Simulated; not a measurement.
input.yaml

```yaml
crystal:
  lattice:
    - [-2.2793000872, 2.2793000872, 3.7594832143]
    - [2.2793000872, -2.2793000872, 3.7594832143]
    - [2.2793000872, 2.2793000872, -3.7594832143]
  atoms:
    - { symbol: Ba, position: [0.0, 0.0, 0.0] }
    - { symbol: C, position: [0.587008, 0.587008, 0.0] }
    - { symbol: C, position: [0.412992, 0.412992, 0.0] }
basis:
  ecutwfc: 420
kpoints:
  mp_grid: { grid: [10, 10, 10] }
hamiltonian:
  xc: lda
scf:
  occupations: { method: gaussian, width: 0.02 }
output:
  forces: true
  stress: true
  eigenvalues: true
  populations: true
```

Command:
```bash
dft run input.yaml --threads 1 --pin off --max-ram 1331MiB --backend cpu --events-out ev --progress --plain --runs-dir out
```

Computed with DFT LDA, scalar-relativistic, plane waves, PAW.

From the run's log, abridged:

```
Pseudopotentials: kind: paw
Pseudopotential: Ba, paw, valence charge 10, recommended cutoff 420 eV (normal)
Pseudopotential: C, paw, valence charge 4, recommended cutoff 420 eV (normal)
Functional definition: SPW92
Crystal: 3 atoms, lattice volume = 78.125 Å³
Basis set: ecut = 420 eV, 1557 PW (Γ)
Bands: 13, of which v1, the nominal top of the filled ones, is band 9 counted from 1 (8 counted from 0)
Symmetry: 16 space group operations
Space group: I4/mmm (ITA 139), of the structure as read, at distance tolerance 4.3e-5 Å
k-points: 102 of 1000
Initial density: superposition of atomic densities (neutral atoms: chi_scale 0, normalization atom), corrected by the library's trained network
Initial wavefunctions: pseudopotential atomic-orbital guess
Functional: x = slater, c = lda
SCF iter   1: F=—  HF=-6264.554933 eV  |F-HF|=—  |Δ(HF+E_count)|=         —  Δρ=5.16e-3  dr2=2.30e-2  ethr=1.77e-3  ⟨swp⟩=8.0  Hψ=10450  notcnv=0
SCF iter   2: F=—  HF=-6264.548087 eV  |F-HF|=—  |Δ(HF+E_count)|=   6.85e-3  Δρ=2.55e-3  dr2=2.98e-3  ethr=1.28e-4  ⟨swp⟩=2.9  Hψ=3186  notcnv=0
SCF iter   3: F=—  HF=-6264.547224 eV  |F-HF|=—  |Δ(HF+E_count)|=   8.62e-4  Δρ=1.12e-3  dr2=6.54e-4  ethr=1.66e-5  ⟨swp⟩=2.1  Hψ=2124  notcnv=0
SCF iter   4: F=—  HF=-6264.547051 eV  |F-HF|=—  |Δ(HF+E_count)|=   1.73e-4  Δρ=3.87e-4  dr2=6.13e-5  ethr=3.63e-6  ⟨swp⟩=1.9  Hψ=1566  notcnv=0
SCF iter   5: F=—  HF=-6264.547032 eV  |F-HF|=—  |Δ(HF+E_count)|=   1.92e-5  Δρ=7.53e-5  dr2=2.07e-6  ethr=3.40e-7  ⟨swp⟩=1.5  Hψ=1421  notcnv=0
SCF iter   6: F=-6264.547032 eV  HF=-6264.547032 eV  |F-HF|=2.02e-8  |Δ(HF+E_count)|=   5.57e-7  Δρ=8.78e-6  dr2=4.22e-8  ethr=5.56e-10  ⟨swp⟩=4.5  Hψ=6750  notcnv=0
SCF 1 converged in 6 iterations: F = -6264.547032 eV  dr2 = 4.22e-8
SCF converged after 6 iterations
Free energy (F): -6264.547032 eV
Harris-Foulkes:  -6264.547032 eV  (|F-HF|=2.02e-8)
Internal energy: -6264.547032 eV  (E = F + TS)
E sigma→0 (E₀):  -6264.547032 eV
Fermi energy:    4.308180 eV
--- Per-component energies (eV) ---
  E_band       = -92.636014
  E_kinetic    = 333.526449
  E_local      = -622.326415  (includes V_loc(G=0)·N_el)
  E_nonlocal   = 116.753171
  E_hartree    = 189.609670
  E_xc         = -257.579621
  E_vxc        = -248.240773  (∫ρ·V_xc dr)
  E_paw        = -5239.438552  (= ΣΔE_a)
  E_vpaw       = -51.569831  (= ΣTr[D̂ρ^β])
  E_aug_tail   = 0.000011  (compensation charges beyond the density's cutoff)
  E_ewald      = -785.499924
  E_core_change = 0.408181  (= ΣΔE_core)
  E_smearing   =  0.000000  (= −TS)
--- Forces (eV/Å), atoms counted from 1 ---
  atom   1  Ba     0.00000000     0.00000000     0.00000000
  atom   2  C      0.00000000     0.00000000    -3.09024839
  atom   3  C      0.00000000     0.00000000     3.09024839
--- Stress (GPa, compression-positive) ---
       -5.658068       0.000000       0.000000
        0.000000      -5.658068       0.000000
        0.000000       0.000000     -15.263078
  P = ⅓ Tr σ = -8.8597 GPa (-88.597 kbar)
--- Band table (eV; the first three rows and the last of 102) ---
  k-point 0: bands = ["-22.8234", "-8.0306", "-7.8472", "-7.8472", "-7.7798", "0.9672", "1.9835", "2.8144", "2.8144", "6.6840", "6.6840", "7.1804", "7.8338"]
  k-point 1: bands = ["-22.8204", "-8.2875", "-7.8650", "-7.7873", "-7.5765", "0.9326", "1.9469", "2.6723", "2.7846", "6.4635", "6.9743", "7.4586", "8.1340"]
  k-point 2: bands = ["-22.8126", "-8.4955", "-7.9114", "-7.8075", "-7.3692", "0.8657", "1.8336", "2.5982", "2.7330", "5.9990", "7.7740", "8.2103", "8.6063"]
  k-point 101: bands = ["-22.8078", "-8.0512", "-7.9836", "-7.9093", "-7.9093", "0.4963", "2.6553", "2.6553", "3.3624", "6.2295", "8.7341", "9.5450", "9.5450"]
--- Löwdin populations: 3 sites ---
  site symbol q [e]
     0     Ba      8.4014
     1      C      4.6802
     2      C      4.6802
  spilling = 0.013236 (of n_electrons = 18.000000)
```

Self-consistency was reached.

Timing: the LDA single point behind this (3 atoms in its input) took 17 s (wall time) on one thread (processor not recorded). The program was a development build.
